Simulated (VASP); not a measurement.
# ZnCu, band structure: which settings are enough?

ZnCu, Pm-3m (no. 221), 2 atoms in the cell. LDA; PAW potentials Zn, Cu (LDA set). VASP 6.6.1.

Wanted: band energies at the path's corners within 0.02 eV.

Route: KPOINTS_OPT.

Band energies at the path's corners: the two highest filled and two next bands alone, counted from the Fermi level of the mesh, whose own shifts they hold.

POSCAR:
```
ZnCu
1.0
    2.9450000000      0.0000000000      0.0000000000
    0.0000000000      2.9450000000      0.0000000000
    0.0000000000      0.0000000000      2.9450000000
Zn Cu
1 1
Direct
    0.5000000000      0.5000000000      0.5000000000
    0.0000000000      0.0000000000      0.0000000000
```

The series start from Plane-wave cutoff (eV): 340; Smearing width (eV): 0.07; k-point mesh: 10 × 10 × 10; Electronic threshold (eV): 1e-6; Precision mode (PREC): Accurate; Bands in all (NBANDS): 27. Each series keeps the choices made before it, and each single choice may use up half of a tolerance.

## Plane-wave cutoff (eV)

| Plane-wave cutoff (eV) | Band energies at the path's corners, largest deviation (eV) | Time (s) |
|---|---|---|
| 240 | 0.060 | 5.4 |
| 300 | 0.006 | 11 |
| 340 | 0.005 | 13 |
| 380 | 0.003 | 16 |
| 470 | 0.001 | 16 |
| 590 (reference) | 0.000 | 17 |

## Smearing width (eV)

| Smearing width (eV) | Band energies at the path's corners, largest deviation (eV) | Time (s) |
|---|---|---|
| 0.3 | 0.027 | 11 |
| 0.2 | 0.037 | 11 |
| 0.15 | 0.039 | 11 |
| 0.1 | 0.034 | 11 |
| 0.07 | 0.018 | 11 |
| 0.04 (reference) | 0.000 | 11 |

These runs use the 10 × 10 × 10 mesh, and narrower widths need denser meshes.

## k-point mesh

| k-point mesh | Band energies at the path's corners, largest deviation (eV) | Time (s) |
|---|---|---|
| 4 × 4 × 4 | 0.397 | 6.2 |
| 5 × 5 × 5 | 0.052 | 6.2 |
| 7 × 7 × 7 | 0.092 | 8.2 |
| 8 × 8 × 8 | 0.359 | 8.8 |
| 10 × 10 × 10 | 0.027 | 11 |
| 12 × 12 × 12 | 0.132 | 14 |
| 15 × 15 × 15 | 0.069 | 18 |
| 18 × 18 × 18 | 0.013 | 27 |
| 21 × 21 × 21 (reference) | 0.000 | 34 |

## Electronic threshold (eV)

| Electronic threshold (eV) | Band energies at the path's corners, largest deviation (eV) | Time (s) |
|---|---|---|
| 0.001 | 0.004 | 28 |
| 0.0001 | 0.003 | 30 |
| 1e-5 | 0.001 | 32 |
| 1e-6 | 0.000 | 34 |
| 1e-7 (reference) | 0.000 | 37 |

## Precision mode (PREC)

| Precision mode (PREC) | Band energies at the path's corners, largest deviation (eV) | Time (s) |
|---|---|---|
| SingleN | 0.009 | 10 |
| Normal | 0.001 | 10 |
| Accurate (reference) | 0.000 | 28 |

## Bands in all (NBANDS)

| Bands in all (NBANDS) | Band energies at the path's corners, largest deviation (eV) | Time (s) |
|---|---|---|
| 17 | 0.001 | 6.6 |
| 18 | 0.001 | 7.4 |
| 19 | 0.001 | 8.0 |
| 21 | 0.001 | 8.3 |
| 27 | 0.000 | 10 |
| 37 (reference) | 0.000 | 16 |

## Question

The rows run from the loosest to the tightest. For each series: choose the loosest value from which every tighter one stays within half of the tolerance.

## Answer

- Plane-wave cutoff (eV): 300
- Smearing width (eV): 0.04, the tightest run, since the next looser one is off by more than half of the tolerance (convergence isn't shown beyond it)
- k-point mesh: 21 × 21 × 21, the tightest run, since the next looser one is off by more than half of the tolerance (convergence isn't shown beyond it)
- Electronic threshold (eV): 0.001
- Precision mode (PREC): SingleN
- Bands in all (NBANDS): 17

## All choices together

| Input | Band energies at the path's corners, largest deviation (eV) | Time (s) |
|---|---|---|
| the program's defaults (naive) | 0.081 | 2.4 |
| chosen settings | 0.014 | 6.6 |
| reference settings throughout | 0.000 | 84 |

The chosen settings stay within the tolerance of the reference run, but the reference itself isn't shown to be converged in: Smearing width (eV), k-point mesh.

The naive input against the chosen one: 5 × 5 × 5 k points instead of 21 × 21 × 21; ISMEAR left to the program instead of 0; SIGMA left to the program instead of 0.04; PREC left to the program instead of SingleN; LASPH left to the program instead of yes; LREAL left to the program instead of no; ALGO left to the program instead of Normal; EDIFF left to the program instead of 0.001; NELM left to the program instead of 120.

## The input

INCAR:
```
SYSTEM = ZnCu
GGA = CA
ISMEAR = 0
SIGMA = 0.04
LWAVE = .False.
LCHARG = .False.
NBANDS = 17
PREC = SingleN
LASPH = .True.
LREAL = .False.
ALGO = Normal
EDIFF = 0.001
NELM = 120
GGA_COMPAT = .False.
ENCUT = 300
LMAXMIX = 4
```

KPOINTS:
```
Automatic mesh
0
Gamma
  21 21 21
  0 0 0
```

KPOINTS_OPT:
```
path GXMGRX,MR
12
line-mode
reciprocal
 0.0000000000  0.0000000000  0.0000000000  G
 0.0000000000  0.5000000000  0.0000000000  X

 0.0000000000  0.5000000000  0.0000000000  X
 0.5000000000  0.5000000000  0.0000000000  M

 0.5000000000  0.5000000000  0.0000000000  M
 0.0000000000  0.0000000000  0.0000000000  G

 0.0000000000  0.0000000000  0.0000000000  G
 0.5000000000  0.5000000000  0.5000000000  R

 0.5000000000  0.5000000000  0.5000000000  R
 0.0000000000  0.5000000000  0.0000000000  X

 0.5000000000  0.5000000000  0.0000000000  M
 0.5000000000  0.5000000000  0.5000000000  R
```

Commands:
```
cat potpaw_LDA.64/Zn/POTCAR potpaw_LDA.64/Cu/POTCAR > POTCAR
mpirun -np 1 vasp_std > vasp.out
```

The chosen input took VASP 6.6.1 6.6 s on 1 core (Intel Xeon 6975P-C (Granite Rapids)), a shared host.
